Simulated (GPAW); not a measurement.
Set up this calculation in GPAW 26.7.0, as an ASE script.

```
Task                : equation of state
Functional          : LDA
Potentials or basis : the program's PAW data sets (release 1.2.1) made for this functional
Cutoff              : 600 eV
Basis               : pw
k mesh              : 8 × 8 × 5
Occupations         : fermi-dirac, width 0.05 eV
Spin                : no spin polarisation
Maxiter             : 150
Eos scales          : [0.94, 0.96, 0.98, 1.0, 1.02, 1.04, 1.06]
```

The system is AgAu.

```xyz
2
Lattice="2.9352 0.0000 0.0000 -1.4676 2.5419 0.0000 0.0000 0.0000 4.6969" Properties=species:S:1:pos:R:3 pbc="T T T"
Au    1.4676    0.8473    0.0000
Ag    0.0000    0.0000    2.3485
```

The cell comes from a database or a generator and needn't be the stable form of this composition.

The input as run:

run.py

```python
from ase import Atoms
from ase.eos import EquationOfState
from ase.io import Trajectory
from ase.units import GPa
from gpaw import GPAW, PW

atoms = Atoms(['Au', 'Ag'],
              cell=[[2.9351665953, 0.0, 0.0],
                    [-1.4675832977, 2.5419288359, 0.0],
                    [0.0, 0.0, 4.69690505]],
              scaled_positions=[[0.6666666667, 0.3333333333, 0.0],
                                [0.0, 0.0, 0.5]],
              pbc=True)

traj = Trajectory('eos.traj', 'w')
volumes, energies = [], []
for x in [0.94, 0.96, 0.98, 1.0, 1.02, 1.04, 1.06]:
    a = atoms.copy()
    a.set_cell(atoms.cell * x**(1 / 3), scale_atoms=True)
    calc = GPAW(mode=PW(600),
                xc='LDA',
                kpts={'size': (8, 8, 5), 'gamma': True},
                occupations={'name': 'fermi-dirac', 'width': 0.05},
                nbands=27,
                convergence={'density': 1e-05, 'energy': 1e-05},
                maxiter=150,
                txt=f'eos-{x:.2f}.txt')
    a.calc = calc
    energies.append(a.get_potential_energy(force_consistent=True))
    volumes.append(a.get_volume())
    p = -a.get_stress()[:3].mean() / GPa
    calc.write(f'eos-{x:.2f}.gpw')
    traj.write(a)
    print(f'{x:.2f} {volumes[-1]:10.4f} A^3 {energies[-1]:14.6f} eV {p:9.3f} GPa', flush=True)

v0, e0, B = EquationOfState(volumes, energies, eos='birchmurnaghan').fit()
print(f'V0 = {v0:.4f} A^3, E0 = {e0:.6f} eV, B0 = {B / GPa:.2f} GPa')
```

Potentials or basis: the program's PAW data sets (release 1.2.1) made for this functional, pw.

The run is started by

```sh
$ OMP_NUM_THREADS=1 python run.py
```

It gave:

* Equilibrium volume: 16.55 Å³/atom
* Bulk modulus at fixed shape and positions: 160 GPa
* Pressure derivative of the bulk modulus: 5.7

Caveat: with these Cu and Au data sets, volumes or pressures lay over 1.5 % or 2 GPa off other programs in two to four cells of ten; the cell was scaled at fixed shape and fractional positions, which overstates the stiffness of a crystal with free parameters, most of all of layers and chains.

Run time: 2 min on 1 thread of Arm Neoverse V2 (shared host), peak memory 0.25 GiB.
